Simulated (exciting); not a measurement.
# Fe (Im-3m) in exciting: reference runs

How does Fe come out in PBE? The cell is run as given, then over a range of volumes.

Program: exciting sodium. These are calculated values, not measurements. Logs are shortened: lines on timing, memory, paths and dates and some standing lists are left out, and cuts for length are marked.

### 1 The crystal as given

The structure is cubic, space group Im-3m (No. 229). The conventional cell has a = 2.886 Å, b = 2.886 Å, c = 2.886 Å, α = 90.00°, β = 90.00°, γ = 90.00°. Around Fe (site symmetry m-3m) lie 8 Fe at 2.50 Å.

### 2 Single point, PBE, collinear spin, ferromagnetic start

Contents of input.xml:

```xml
<input>
  <title>Fe</title>
  <structure speciespath="./" tshift="false">
    <crystal scale="1">
      <basevect>-2.726874797835 2.726874797835 2.726874797835</basevect>
      <basevect>2.726874797835 -2.726874797835 2.726874797835</basevect>
      <basevect>2.726874797835 2.726874797835 -2.726874797835</basevect>
    </crystal>
    <species speciesfile="Fe.xml" rmt="2">
      <atom coord="0.000000000000 0.000000000000 0.000000000000" bfcmt="0 0 -8"/>
    </species>
  </structure>
  <groundstate do="fromscratch" ngridk="13 13 13" rgkmax="9" gmaxvr="14" lmaxapw="10" lmaxmat="10" lmaxvr="8" xctype="GGA_PBE" stype="Fermi Dirac" swidth="0.00183747" nempty="20" ValenceRelativity="iora*" epsengy="1e-05" epspot="1e-05" maxscl="90" tforce="true" outputlevel="normal">
    <spin reducebf="0.5"/>
  </groundstate>
</input>
```

Potentials or basis: all-electron LAPW+lo, shipped species files, valence relativity iora*.

Launch:

```console
OMP_NUM_THREADS=1 exciting_smp
```

INFO.OUT:

```text
================================================================================
EXCITING SODIUM started
[... 10 lines left out ...]

 Lattice vectors (cartesian) :
     -2.7268747978      2.7268747978      2.7268747978
      2.7268747978     -2.7268747978      2.7268747978
      2.7268747978      2.7268747978     -2.7268747978

 Reciprocal lattice vectors (cartesian) :
      0.0000000000      1.1520854042      1.1520854042
      1.1520854042      0.0000000000      1.1520854042
      1.1520854042      1.1520854042      0.0000000000

 Unit cell volume                           :      81.1064860106
 Brillouin zone volume                      :       3.0583277077

 Species :    1 (Fe)
     parameters loaded from                 :    Fe.xml
     name                                   :    iron
     nuclear charge                         :     -26.00000000
     electronic charge                      :      26.00000000
     atomic mass                            :  101799.20740000
     muffin-tin radius                      :       2.00000000
     # of radial points in muffin-tin       :     350

     atomic positions (lattice) :
       1 :   0.00000000  0.00000000  0.00000000

     magnetic fields (cartesian) :
       1 :   0.00000000  0.00000000 -8.00000000

 Total number of atoms per unit cell        :       1

 Spin treatment                             :    spin-polarised
 Global magnetic field (cartesian) :        0.00000000   0.00000000   0.00000000
 collinear magnetisation in z-direction

 Number of Bravais lattice symmetries       :      48
 Number of crystal symmetries               :      48

 k-point grid                               :      13   13   13
 Total number of k-points                   :      84
 k-point set is reduced with crystal symmetries

 R^MT_min * |G+k|_max (rgkmax)              :       9.00000000
 Species with R^MT_min                      :       1 (Fe)
 Maximum |G+k| for APW functions            :       4.50000000
 Maximum |G| for potential and density      :      14.00000000

 G-vector grid sizes                        :      24    24    24
 Total number of G-vectors                  :    3781

 Maximum angular momentum used for
     APW functions                          :      10
     computing H and O matrix elements      :      10
     potential and density                  :       8
     inner part of muffin-tin               :       2

 Total nuclear charge                       :     -26.00000000
 Total electronic charge                    :      26.00000000
 Total core charge                          :      10.00000000
 Total valence charge                       :      16.00000000

 Number of empty states                     :      20
 Total number of valence states             :      58

 Maximum Hamiltonian size                   :     153
 Maximum number of plane-waves              :     140
 Total number of local-orbitals             :      13

 Exchange-correlation type                  :      20
     Perdew-Burke-Ernzerhof, Phys. Rev. Lett. 77, 3865 (1996)
     Generalised gradient approximation (GGA)

 Smearing scheme                            :    Fermi-Dirac
 Smearing width                             :       0.00183747

 Using multisecant Broyden potential mixing
[... 16 lines left out ...]
+ SCF iteration number :    1                                                  +
++++++++++++++++++++++++++++++++++++++++++++++++++++++++++++++++++++++++++++++++
 Total energy                               :     -1270.21128759
 _______________________________________________________________
 Fermi energy                               :         0.37640991
 Kinetic energy                             :      1291.11729197
 Coulomb energy                             :     -2505.54867377
 Exchange energy                            :       -54.57239121
 Correlation energy                         :        -1.20751457
 No external B-field energy in total energy

 DOS at Fermi energy (states/Ha/cell)       :        30.57426905

 Electron charges :
[... 35 lines left out ...]
 Kinetic energy                             :      1289.94182691
 Coulomb energy                             :     -2506.81625235
 Exchange energy                            :       -54.72399352
 Correlation energy                         :        -1.20570268
 No external B-field energy in total energy

 DOS at Fermi energy (states/Ha/cell)       :        33.67124081

 Electron charges :
     core                                   :        10.00000000
     core leakage                           :         0.00000000
     valence                                :        16.00000000
     interstitial                           :         1.94147297
     charge in muffin-tin spheres :
                  atom     1    Fe          :        24.05852703
     total charge in muffin-tins            :        24.05852703
     total charge                           :        26.00000000

 Moments :
     interstitial                           :        -0.04039175
     moment in muffin-tin spheres :
                  atom     1    Fe          :         2.28514872
     total moment in muffin-tins            :         2.28514872
     total moment                           :         2.24475696

 RMS change in effective potential (target) :  0.718153E-07  ( 0.100000E-04)
 Absolute change in total energy   (target) :  0.252878E-05  ( 0.100000E-04)
 Charge distance                   (target) :  0.886521E-08  ( 0.100000E-04)
 Abs. change in max-nonIBS-force   (target) :   0.00000      ( 0.500000E-04)

++++++++++++++++++++++++++++++++++++++++++++++++++++++++++++++++++++++++++++++++
| Convergency criteria checked for the last 2 iterations                       +
| Convergence targets achieved. Performing final SCF iteration                 +
++++++++++++++++++++++++++++++++++++++++++++++++++++++++++++++++++++++++++++++++
 Total energy                               :     -1272.80412525
 _______________________________________________________________
 Fermi energy                               :         0.35168727
 Kinetic energy                             :      1289.94182549
 Coulomb energy                             :     -2506.81625489
 Exchange energy                            :       -54.72399313
 Correlation energy                         :        -1.20570272
 No external B-field energy in total energy

 DOS at Fermi energy (states/Ha/cell)       :        33.67128256

 Electron charges :
     core                                   :        10.00000000
     core leakage                           :         0.00000000
     valence                                :        16.00000000
     interstitial                           :         1.94147300
     charge in muffin-tin spheres :
                  atom     1    Fe          :        24.05852700
     total charge in muffin-tins            :        24.05852700
     total charge                           :        26.00000000

 Moments :
     interstitial                           :        -0.04039140
     moment in muffin-tin spheres :
                  atom     1    Fe          :         2.28513967
     total moment in muffin-tins            :         2.28513967
     total moment                           :         2.24474827

++++++++++++++++++++++++++++++++++++++++++++++++++++++++++++++++++++++++++++++++
+ Self-consistent loop stopped                                                 +
++++++++++++++++++++++++++++++++++++++++++++++++++++++++++++++++++++++++++++++++
 STATE.OUT is written

--------------------------------------------------------------------------------
- Writing atomic positions and forces                                          -
--------------------------------------------------------------------------------

 Atomic positions (lattice) :
 atom     1  Fe  :     0.00000000    0.00000000    0.00000000

 Total atomic forces including IBS (cartesian) :
 atom     1  Fe  :     0.00000000    0.00000000    0.00000000

 Atomic force components including IBS (cartesian) :
 atom     1  Fe  :     0.00000000    0.00000000    0.00000000   HF force
                 :     0.00000000    0.00000000    0.00000000   core correction
                 :     0.00000000    0.00000000    0.00000000   IBS correction

********************************************************************************
* Groundstate module stopped                                                   *
********************************************************************************

--------------------------------------------------------------------------------
- CAUTION! Warnings have been written in file WARNING.OUT !                    -
--------------------------------------------------------------------------------
================================================================================
| EXCITING SODIUM stopped                                                      =
================================================================================
```

Wall time 79 s (1 thread of Arm Neoverse V2, shared host); peak memory 0.11 GiB.

What came out:

```yaml
Free_energy: -34634.7747 eV
Band_gap_on_the_k_mesh: none (metal or under the smearing width)
Net_moment: 2.24 μB per cell
Site_moments: Fe +2.29 μB
All_electrons_inside_the_program's_atomic_spheres: Fe 24.06 (radii Fe 2.0 bohr)
```

Caveat: the log's total energy holds no entropy term; the free energy is that total less TS from the occupations.

### 3 Equation of state, PBE, collinear spin, ferromagnetic start, 11.30 Å³/atom (volume scaled by 0.94)

Contents of input.xml:

```xml
<input>
  <title>Fe</title>
  <structure speciespath="./" tshift="false">
    <crystal scale="1">
      <basevect>-2.671208672210 2.671208672210 2.671208672210</basevect>
      <basevect>2.671208672210 -2.671208672210 2.671208672210</basevect>
      <basevect>2.671208672210 2.671208672210 -2.671208672210</basevect>
    </crystal>
    <species speciesfile="Fe.xml" rmt="2">
      <atom coord="0.000000000000 0.000000000000 0.000000000000" bfcmt="0 0 -8"/>
    </species>
  </structure>
  <groundstate do="fromscratch" ngridk="13 13 13" rgkmax="9" gmaxvr="14" lmaxapw="10" lmaxmat="10" lmaxvr="8" xctype="GGA_PBE" stype="Fermi Dirac" swidth="0.00183747" nempty="20" ValenceRelativity="iora*" epsengy="1e-05" epspot="1e-05" maxscl="90" outputlevel="normal">
    <spin reducebf="0.5"/>
  </groundstate>
</input>
```

Potentials or basis: all-electron LAPW+lo, shipped species files, valence relativity iora*.

Launch:

```console
OMP_NUM_THREADS=1 exciting_smp
```

Run time: 73 s. Hardware: 1 thread of Arm Neoverse V2, shared host; peak memory 0.1 GiB.

The run converged. Its results:

- Free energy: -34634.7983 eV
- Band gap on the k mesh: none (metal or under the smearing width)
- Net moment: 2.11 μB per cell
- Site moments: Fe +2.15 μB
- All electrons inside the program's atomic spheres: Fe 24.11 (radii Fe 2.0 bohr)

Caveat: the log's total energy holds no entropy term; the free energy is that total less TS from the occupations.

### 4 Equation of state, PBE, collinear spin, ferromagnetic start, 11.54 Å³/atom (volume scaled by 0.96)

input.xml, as its differences from that of step 3:

```diff
@@ -4,5 +4,5 @@
     <crystal scale="1">
-      <basevect>-2.671208672210 2.671208672210 2.671208672210</basevect>
-      <basevect>2.671208672210 -2.671208672210 2.671208672210</basevect>
-      <basevect>2.671208672210 2.671208672210 -2.671208672210</basevect>
+      <basevect>-2.690020620637 2.690020620637 2.690020620637</basevect>
+      <basevect>2.690020620637 -2.690020620637 2.690020620637</basevect>
+      <basevect>2.690020620637 2.690020620637 -2.690020620637</basevect>
     </crystal>
```

Launch:

```console
OMP_NUM_THREADS=1 exciting_smp
```

Wall time 69 s (1 thread of Arm Neoverse V2, shared host); peak memory 0.11 GiB.

It converged, with:

| Property | Result |
| --- | --- |
| Free energy | -34634.7953 eV |
| Band gap on the k mesh | none (metal or under the smearing width) |
| Net moment | 2.15 μB per cell |
| Site moments | Fe +2.18 μB |
| All electrons inside the program's atomic spheres | Fe 24.09 (radii Fe 2.0 bohr) |

Caveat: the log's total energy holds no entropy term; the free energy is that total less TS from the occupations.

### 5 Equation of state, PBE, collinear spin, ferromagnetic start, 11.78 Å³/atom (volume scaled by 0.98)

input.xml, as its differences from that of step 4:

```diff
@@ -4,5 +4,5 @@
     <crystal scale="1">
-      <basevect>-2.690020620637 2.690020620637 2.690020620637</basevect>
-      <basevect>2.690020620637 -2.690020620637 2.690020620637</basevect>
-      <basevect>2.690020620637 2.690020620637 -2.690020620637</basevect>
+      <basevect>-2.708573073194 2.708573073194 2.708573073194</basevect>
+      <basevect>2.708573073194 -2.708573073194 2.708573073194</basevect>
+      <basevect>2.708573073194 2.708573073194 -2.708573073194</basevect>
     </crystal>
```

Launch:

```console
OMP_NUM_THREADS=1 exciting_smp
```

Wall time 77 s (1 thread of Arm Neoverse V2, shared host); peak memory 0.1 GiB.

It converged, with:

| Quantity | Value |
| --- | --- |
| Free energy | -34634.7872 eV |
| Band gap on the k mesh | none (metal or under the smearing width) |
| Net moment | 2.18 μB per cell |
| Site moments | Fe +2.22 μB |
| All electrons inside the program's atomic spheres | Fe 24.07 (radii Fe 2.0 bohr) |

Caveat: the log's total energy holds no entropy term; the free energy is that total less TS from the occupations.

### 6 Equation of state, PBE, collinear spin, ferromagnetic start, 12.02 Å³/atom

input.xml, as its differences from that of step 5:

```diff
@@ -4,5 +4,5 @@
     <crystal scale="1">
-      <basevect>-2.708573073194 2.708573073194 2.708573073194</basevect>
-      <basevect>2.708573073194 -2.708573073194 2.708573073194</basevect>
-      <basevect>2.708573073194 2.708573073194 -2.708573073194</basevect>
+      <basevect>-2.726874797835 2.726874797835 2.726874797835</basevect>
+      <basevect>2.726874797835 -2.726874797835 2.726874797835</basevect>
+      <basevect>2.726874797835 2.726874797835 -2.726874797835</basevect>
     </crystal>
```

Potentials or basis: all-electron LAPW+lo, shipped species files, valence relativity iora*.

Launch:

```console
OMP_NUM_THREADS=1 exciting_smp
```

Run time: 78 s. Hardware: 1 thread of Arm Neoverse V2, shared host; peak memory 0.11 GiB.

It converged, with:

| Item | Value |
| --- | --- |
| Free energy | -34634.7747 eV |
| Band gap on the k mesh | none (metal or under the smearing width) |
| Net moment | 2.24 μB per cell |
| Site moments | Fe +2.29 μB |
| All electrons inside the program's atomic spheres | Fe 24.06 (radii Fe 2.0 bohr) |

Caveat: the log's total energy holds no entropy term; the free energy is that total less TS from the occupations.

### 7 Equation of state, PBE, collinear spin, ferromagnetic start, 12.26 Å³/atom (volume scaled by 1.02)

input.xml, as its differences from that of step 6:

```diff
@@ -4,5 +4,5 @@
     <crystal scale="1">
-      <basevect>-2.726874797835 2.726874797835 2.726874797835</basevect>
-      <basevect>2.726874797835 -2.726874797835 2.726874797835</basevect>
-      <basevect>2.726874797835 2.726874797835 -2.726874797835</basevect>
+      <basevect>-2.744934097637 2.744934097637 2.744934097637</basevect>
+      <basevect>2.744934097637 -2.744934097637 2.744934097637</basevect>
+      <basevect>2.744934097637 2.744934097637 -2.744934097637</basevect>
     </crystal>
```

Launch:

```console
OMP_NUM_THREADS=1 exciting_smp
```

It took 71 s on 1 thread of Arm Neoverse V2, shared host; peak memory 0.11 GiB.

It converged, with:

| Quantity | Value |
| --- | --- |
| Free energy | -34634.7584 eV |
| Band gap on the k mesh | none (metal or under the smearing width) |
| Net moment | 2.31 μB per cell |
| Site moments | Fe +2.36 μB |
| All electrons inside the program's atomic spheres | Fe 24.04 (radii Fe 2.0 bohr) |

Caveat: the log's total energy holds no entropy term; the free energy is that total less TS from the occupations.

### 8 Equation of state, PBE, collinear spin, ferromagnetic start, 12.50 Å³/atom (volume scaled by 1.04)

input.xml, as its differences from that of step 7:

```diff
@@ -4,5 +4,5 @@
     <crystal scale="1">
-      <basevect>-2.744934097637 2.744934097637 2.744934097637</basevect>
-      <basevect>2.744934097637 -2.744934097637 2.744934097637</basevect>
-      <basevect>2.744934097637 2.744934097637 -2.744934097637</basevect>
+      <basevect>-2.762758844443 2.762758844443 2.762758844443</basevect>
+      <basevect>2.762758844443 -2.762758844443 2.762758844443</basevect>
+      <basevect>2.762758844443 2.762758844443 -2.762758844443</basevect>
     </crystal>
```

Launch:

```console
OMP_NUM_THREADS=1 exciting_smp
```

Wall time 94 s (1 thread of Arm Neoverse V2, shared host); peak memory 0.11 GiB.

It converged, with:

```
Free energy                                       : -34634.7396 eV
Band gap on the k mesh                            : none (metal or under the smearing width)
Net moment                                        : 2.39 μB per cell
Site moments                                      : Fe +2.43 μB
All electrons inside the program's atomic spheres : Fe 24.03 (radii Fe 2.0 bohr)
```

Caveat: the log's total energy holds no entropy term; the free energy is that total less TS from the occupations.

### 9 Equation of state, PBE, collinear spin, ferromagnetic start, 12.74 Å³/atom (volume scaled by 1.06)

input.xml, as its differences from that of step 8:

```diff
@@ -4,5 +4,5 @@
     <crystal scale="1">
-      <basevect>-2.762758844443 2.762758844443 2.762758844443</basevect>
-      <basevect>2.762758844443 -2.762758844443 2.762758844443</basevect>
-      <basevect>2.762758844443 2.762758844443 -2.762758844443</basevect>
+      <basevect>-2.780356509097 2.780356509097 2.780356509097</basevect>
+      <basevect>2.780356509097 -2.780356509097 2.780356509097</basevect>
+      <basevect>2.780356509097 2.780356509097 -2.780356509097</basevect>
     </crystal>
```

Potentials or basis: all-electron LAPW+lo, shipped species files, valence relativity iora*.

Launch:

```console
OMP_NUM_THREADS=1 exciting_smp
```

It took 2.3 min on 1 thread of Arm Neoverse V2, shared host; peak memory 0.11 GiB.

Results (log left out):

| Property | Result |
| --- | --- |
| Free energy | -34634.7193 eV |
| Band gap on the k mesh | none (metal or under the smearing width) |
| Net moment | 2.50 μB per cell |
| Site moments | Fe +2.54 μB |
| All electrons inside the program's atomic spheres | Fe 24.02 (radii Fe 2.0 bohr) |

Caveat: the log's total energy holds no entropy term; the free energy is that total less TS from the occupations.

### 10 Equation of state, PBE, collinear spin, ferromagnetic start

No new run: the results of the series are fitted here.

What came out:

| Quantity | Value |
| --- | --- |
| Equilibrium volume | 11.31 Å³/atom (rough: see the caveat) |
| Bulk modulus | 213 GPa (rough) |

Energy against volume, from the lowest point:
```tsv
volume (Å³/atom)	energy (meV/atom)
11.298	0.00
11.538	3.00
11.778	11.06
12.019	23.52
12.259	39.91
12.499	58.67
12.740	78.93
```

Caveat: the fit is doubtful: noisy points or a state that changes with volume; the minimum lies near or beyond the end of the volumes run.
